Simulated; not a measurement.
# LiPb, one cell by several methods

```
CELL_PARAMETERS angstrom
3.52200 0.00000 0.00000
0.00000 3.52200 0.00000
0.00000 0.00000 3.52200
ATOMIC_POSITIONS crystal
Li 0.50000 0.50000 0.50000
Pb 0.00000 0.00000 0.00000
```

Atoms are numbered in the order listed.

The cell is COD entry 1522614, as deposited and not checked against the literature; nothing was relaxed. It is an old determination, and later ones may differ.

No spin–orbit coupling, which matters for the heavy atoms here.

All numbers are computed: DFT, PBE, PAW with the program's default frozen-core files, scalar-relativistic; DFT, PBE, all-electron PAW with datasets made for the crystal, scalar-relativistic; DFT, PBE, all-electron LAPW, scalar-relativistic.

For PAW: a Γ-centred 10×10×10 k mesh, Fermi–Dirac smearing of 0.03 eV, cutoff 420 eV, no spin polarisation. The crystal-made all-electron datasets (AE datasets) take a cutoff of 260 eV at this cell. LAPW targets a basis error of 0.5 meV/atom. The runs share mesh, smearing and spin set-up. Plane-wave (PAW) pressures include the program's estimate of the Pulay term.

Stress and pressure are positive in compression.

Levels count from the Fermi level.

```
                      quantity     PAW  AE datasets    LAPW
                pressure (GPa)    1.36         1.36    1.36
highest filled level at X (eV)  -3.993       -3.992  -3.992
  lowest empty level at X (eV)   4.702        4.702   4.702
highest filled level at M (eV)  -2.768       -2.768  -2.768
  lowest empty level at M (eV)   2.291        2.290   2.290
```

PAW's pressure differs from the LAPW value by about 0.01 GPa or less.

Timing: 3 timed runs behind this (inputs of 2 atoms) needed 7.7 to 16 s of wall time each, on one thread (processor not recorded). Launch command: `dft run input.yaml --threads 1 --pin off --max-ram 2048MiB --backend cpu --events-out ev --progress --plain --runs-dir out`. The program was a development build.
